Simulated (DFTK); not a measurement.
**TlI under changes of volume**

One of the cells (36.991 Å³/atom); the others are scaled copies at fixed shape and fractional positions:

```
CELL_PARAMETERS angstrom
4.19800 0.00000 0.00000
0.00000 4.19800 0.00000
0.00000 0.00000 4.19800
ATOMIC_POSITIONS crystal
Tl 0.00000 0.00000 0.00000
I 0.50000 0.50000 0.50000
```

- Program: DFTK 0.8.2
- Functional: PBE
- Potentials or basis: dojo.nc.sr.pbe.v0_4_1.standard.upf (PBE)
- Cutoff: 952 eV
- k mesh: 6 × 6 × 6
- Occupations: fermi-dirac, width 0.05 eV
- Spin: no spin polarisation

```csv
volume (Å³/atom),energy over the lowest point (meV/atom),pressure (GPa),gap on the mesh (eV)
34.772,?,?,?
35.511,23.65,2.2,1.47
36.251,14.73,1.7,1.54
36.991,8.15,1.2,1.62
37.731,3.65,0.8,1.69
38.471,1.00,0.4,1.75
39.211,0.00,0.0,1.81
```

What does the run at 34.772 Å³/atom give?

Energy over the lowest point 35.21 meV/atom; pressure 2.8 GPa; gap on the mesh 1.38 eV.

Worked out: A Birch-Murnaghan fit of order 3 (a polynomial in V^(-2/3)) to the other rows has its minimum at 39.33 Å³/atom, just outside them, with B0 = V·E''(V) = 16.5 GPa and B' = 5.2. It gives 35.18 meV/atom at 34.772 Å³/atom, against the run's 35.21, and -dE/dV = 2.8 GPa, against 2.8. A straight line through the other rows of the gap, of slope 3.46 eV per unit of ln V, extrapolates to 1.40 eV, against the run's 1.38.

Energies are extrapolated to zero smearing.

Caveats: the minimum lies near or beyond the end of the volumes run; spin-orbit coupling is left out, which as a rule narrows the gap of such compounds by several tenths of an eV.

A mesh can miss the band edges.

Time and hardware: 7 timed runs behind this (PBE single point; inputs of 2 atoms) took 40 to 45 s of wall time each (median 40 s), on one thread of Intel Xeon Platinum 8375C (Ice Lake). Launch command: `julia --threads=1 run.jl`. The hosts were shared with other jobs, which can slow a run.
